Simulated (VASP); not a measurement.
# TiSi (Cmmm) in VASP: a series of runs

Runs on TiSi. Level: PBE. Tasks: single point.

Everything below comes from runs of VASP 6.6.1. Logs are shortened: lines on timing, memory, paths and dates and some standing lists are left out, and cuts for length are marked.

### 1 The crystal as given

Symmetry: Cmmm, No. 65, orthorhombic system. Conventional cell: a = 3.632 Å, b = 4.235 Å, c = 3.804 Å, α = 90.00°, β = 90.00°, γ = 90.00°. Ti (site symmetry mmm) is surrounded by 8 Si at 2.63 to 2.85 Å and 4 Ti at 2.79 Å. Around Si (site symmetry mmm) lie 8 Ti at 2.63 to 2.85 Å and 4 Si at 2.79 Å.

The cell comes from a database or a generator and needn't be the stable form of this composition.

### 2 Single point, PBE

Contents of INCAR:

```
ADDGRID = F ; ALGO = Normal
EDIFF = 1E-6 ; ENCUT = 460
GGA = PE ; ISIF = 2
ISMEAR = -1 ; LASPH = F
LCHARG = F ; LREAL = F
LWAVE = F ; NELM = 100
PREC = Accurate ; SIGMA = 0.15
```

Contents of KPOINTS:

```
k-points
0
Gamma
  12 12 9
```

Contents of POSCAR:

```
TiSi
1.0
    1.8161780000     -2.1176240000      0.0000000000
    1.8161780000      2.1176240000      0.0000000000
    0.0000000000      0.0000000000      3.8039340000
Ti Si
1 1
Direct
    0.4834930000      0.4984350000      0.0139910000
   -0.0019200000      0.0131110000      0.5008130000
```

Potentials or basis: VASP PAW PBE potentials, release 64 (Ti_sv, Si).

Started as:

```bash
> cat potpaw_PBE.64/Ti_sv/POTCAR potpaw_PBE.64/Si/POTCAR > POTCAR
> mpirun -np 1 vasp_std > vasp.out
```

OUTCAR:

```text
EDIFF = 1E-6
   ENCUT = 460
   GGA = PE
   ISIF = 2
   ISMEAR = -1
   LASPH = F
   LREAL = F
   NELM = 100
   PREC = Accurate

 Found    650 irreducible k-points:

 Following reciprocal coordinates:
            Coordinates               Weight
  0.000000  0.000000  0.000000      1.000000
  0.083333 -0.000000  0.000000      2.000000
 -0.000000  0.083333  0.000000      2.000000
  0.166667 -0.000000  0.000000      2.000000
 -0.000000  0.166667  0.000000      2.000000
  0.250000 -0.000000  0.000000      2.000000
   k-points           NKPTS =    650   k-points in BZ     NKDIM =    650   number of bands    NBANDS=     12
   number of dos      NEDOS =    301   number of ions     NIONS =      2
   total plane-waves  NPLWV =  11200
   dimension x,y,z NGX =    20 NGY =   20 NGZ =   28
   dimension x,y,z NGXF=    40 NGYF=   40 NGZF=   56
   ions per type =               1   1
   NGX,Y,Z   is equivalent  to a cutoff of  11.92, 11.92, 12.24 a.u.
   NGXF,Y,Z  is equivalent  to a cutoff of  23.84, 23.84, 24.47 a.u.
 SYSTEM =  unknown system
   PREC   = accura    normal or accurate (medium, high low for compatibility)
   ISTART =      0    job   : 0-new  1-cont  2-samecut
   ICHARG =      2    charge: 1-file 2-atom 10-const
   ISPIN  =      1    spin polarized calculation?
   LNONCOLLINEAR =      F non collinear calculations
   LSORBIT =      F    spin-orbit coupling
   LASPH  =      F    aspherical Exc in radial PAW
   ENCUT  =  460.0 eV  33.81 Ry    5.81 a.u.   4.88  4.88  6.65*2*pi/ulx,y,z
   NELM   =    100;   NELMIN=  2; NELMDL= -5     # of ELM steps
   EDIFF  = 0.1E-05   stopping-criterion for ELM
   LREAL  =      F    real-space projection
[... 7 lines left out ...]
   TEBEG  =    0.0;   TEEND  =   0.0 temperature during run
   PSTRESS=    0.0 pullay stress
   NELECT =      16.0000    total number of electrons
   NUPDOWN=      -1.0000    fix difference up-down
   EMIN   =  10.00;   EMAX   =-10.00  energy-range for DOS
   EFERMI =   0.00;   METHOD = LEGACY
   ISMEAR =    -1;   SIGMA  =   0.15  broadening in eV -4-tet -1-fermi 0-gaus
   EFERMI_NEDOS =   21; number of points for ismear=-14 and -15
   IALGO  =     38    algorithm
   IMIX   =      4    mixing-type and parameters
     AMIX     =   0.40;   BMIX     =  1.00
     AMIX_MAG =   1.60;   BMIX_MAG =  1.00
  volume/ion in A,a.u.               =      14.63        98.73
  Fermi-wavevector in a.u.,A,eV,Ry     =   1.338725  2.529824 24.384157  1.792185
  Thomas-Fermi vector in A             =   2.467173
   LORBIT       =      0    0 simple, 1 ext, 2 COOP (PROOUT), +10 PAW based schemes
   GGA     = PE    functional components
   LHFCALC =     F    Hartree Fock is set to
   AEXX    =    0.0000 exact exchange contribution
   IVDW    =     0    specifies the selected vdW correction
   LEPSILON=     F    determine dielectric tensor
   LRPA    =     F    only Hartree local field effects (RPA)
 non-spin polarized calculation
  energy-cutoff  :      460.00
  volume of cell :       29.26
 maximum number of plane-waves:       672
   NGX =  9   NGY =  9   NGZ = 13

 number of electron      16.0000003 magnetization

 Free energy of the ion-electron system (eV)
  ---------------------------------------------------
  ext. energy  EPLUGINS =         0.00000000
  ---------------------------------------------------
  free energy    TOTEN  =       -14.34268801 eV

  energy without entropy =      -14.24979468  energy(sigma->0) =      -14.29624135

 E-fermi :  10.1204     XC(G=0): -11.7293

 val. band max:       10.1196753811   @ k =   0.3333  -0.4167  -0.1111
 cond. band min:      10.1222920800   @ k =   0.2500  -0.4167  -0.3333
 fundamental gap:      0.0026166990
 Fermi energy:        10.1204368579

 k-point     1 :       0.0000    0.0000    0.0000
  band No.  band energies     occupation
      1     -46.5820      2.00000
      2     -22.9853      2.00000
      3     -22.5816      2.00000
      4     -22.4757      2.00000
      5      -1.5987      2.00000
      6       7.6928      2.00000
      7       8.4803      1.99996
      8       8.9910      1.99893
      9      11.7764      0.00003
     10      12.4531      0.00000
     11      13.0169      0.00000
     12      15.2955      0.00000

 k-point     2 :       0.0833   -0.0000    0.0000
  band No.  band energies     occupation
      1     -46.5773      2.00000
      2     -22.9806      2.00000
      3     -22.6016      2.00000
      4     -22.4913      2.00000
      5      -1.4592      2.00000
      6       7.7957      2.00000
      7       8.3901      1.99998
      8       8.9877      1.99895
      9      11.9026      0.00001
     10      12.4790      0.00000
     11      12.8511      0.00000
     12      14.4908      0.00000

 k-point     3 :      -0.0000    0.0833    0.0000
  band No.  band energies     occupation
      1     -46.5773      2.00000
      2     -22.9806      2.00000
      3     -22.6016      2.00000
      4     -22.4913      2.00000
      5      -1.4592      2.00000
      6       7.7957      2.00000
      7       8.3901      1.99998
      8       8.9877      1.99895
      9      11.9026      0.00001
     10      12.4790      0.00000
     11      12.8511      0.00000
     12      14.4908      0.00000

 k-point     4 :       0.1667   -0.0000    0.0000
  band No.  band energies     occupation
      1     -46.5647      2.00000
      2     -22.9676      2.00000
      3     -22.6834      2.00000
      4     -22.5059      2.00000
      5      -1.0460      2.00000
      6       7.9722      2.00000
      7       8.2240      1.99999
      8       8.8339      1.99962
      9      12.1622      0.00000
     10      12.5030      0.00000
     11      12.6248      0.00000
     12      13.1084      0.00000

 k-point     5 :      -0.0000    0.1667    0.0000
  band No.  band energies     occupation
      1     -46.5647      2.00000
      2     -22.9676      2.00000
      3     -22.6834      2.00000
      4     -22.5059      2.00000
      5      -1.0460      2.00000
      6       7.9722      2.00000
      7       8.2240      1.99999
      8       8.8339      1.99962
      9      12.1622      0.00000
     10      12.5030      0.00000
     11      12.6248      0.00000
     12      13.1084      0.00000

 k-point     6 :       0.2500   -0.0000    0.0000
  band No.  band energies     occupation
      1     -46.5473      2.00000
      2     -22.9498      2.00000
      3     -22.8145      2.00000
      4     -22.5045      2.00000
      5      -0.3731      2.00000
      6       7.6762      2.00000
      7       7.8768      2.00000
      8       8.7142      1.99983
      9      12.1384      0.00000
     10      12.3197      0.00000
     11      12.4999      0.00000
     12      13.1955      0.00000

 [... further k-points ...]
[... 5 lines left out ...]
  --------------------------------------------------------------------------------------
  -------------------------------------------------------------------------------------
  Total        0.1174486     -0.0143223      0.1012848     -0.0002207     -0.0001797     -0.0770519
  in kB        6.4311433     -0.7842497      5.5460597     -0.0120839     -0.0098401     -4.2191400
  external PRESSURE =       3.7309844 kB  Pullay stress =       0.0000000 kB

 VOLUME and BASIS-vectors are now :
 -----------------------------------------------------------------------------
  energy-cutoff  :      460.00
  volume of cell :       29.26
      direct lattice vectors                 reciprocal lattice vectors
     1.816178000 -2.117624000  0.000000000     0.275303412 -0.236113682  0.000000000
     1.816178000  2.117624000  0.000000000     0.275303412  0.236113682  0.000000000
     0.000000000  0.000000000  3.803934000     0.000000000  0.000000000  0.262885739

 POSITION                                       TOTAL-FORCE (eV/Angst)
 -----------------------------------------------------------------------------------
      1.78336      0.03164      0.05322         0.331831      0.000193     -0.413955
      1.83650     -2.08579      1.90506        -0.331831     -0.000193      0.413955
 -----------------------------------------------------------------------------------
    total drift:                                0.000028      0.000043      0.000388

  FREE ENERGIE OF THE ION-ELECTRON SYSTEM (eV)
  ---------------------------------------------------
  free  energy   TOTEN  =       -14.3426880149 eV

  energy  without entropy=      -14.2497946785  energy(sigma->0) =      -14.29624135
```

Wall time 57 s (1 thread of Intel Xeon 6975P-C (Granite Rapids), shared host); peak memory 0.31 GiB.

These settings aren't checked as converged: the numbers below hold their error.

What came out:

| Property | Result |
| --- | --- |
| Free energy | -14.3427 eV |
| Pressure | 0.4 GPa |
| Largest force | 0.531 eV/Å |
| Band gap on the k mesh | none (metal or under the smearing width) |

### 3 Single point, PBE

Contents of INCAR:

```
ADDGRID = F ; ALGO = Normal
EDIFF = 1E-4 ; ENCUT = 460
GGA = PE ; ISIF = 2
ISMEAR = -1 ; LASPH = T
LCHARG = F ; LREAL = Auto
LWAVE = F ; NELM = 100
PREC = Normal ; SIGMA = 0.15
```

KPOINTS is that of step 2.

Contents of POSCAR:

```
TiSi
1.0
    1.8161780000     -2.1176240000      0.0000000000
    1.8161780000      2.1176240000      0.0000000000
    0.0000000000      0.0000000000      3.8039340000
Ti Si
1 1
Direct
    0.5000000000      0.5000000000      0.0000000000
    0.0000000000      0.0000000000      0.5000000000
```

Potentials or basis: VASP PAW PBE potentials, release 64 (Ti_sv, Si).

Started as:

```bash
> cat potpaw_PBE.64/Ti_sv/POTCAR potpaw_PBE.64/Si/POTCAR > POTCAR
> mpirun -np 1 vasp_std > vasp.out
```

Wall time 12 s (1 thread of Intel Xeon 6975P-C (Granite Rapids), shared host); peak memory 0.14 GiB.

The run converged, but some of its settings lie outside the range that counts as converged, so its numbers aren't taken as properties of the crystal.

Results:

* Free energy: -14.3640 eV
* Pressure: -0.1 GPa
* Band gap on the k mesh: none (metal or under the smearing width)
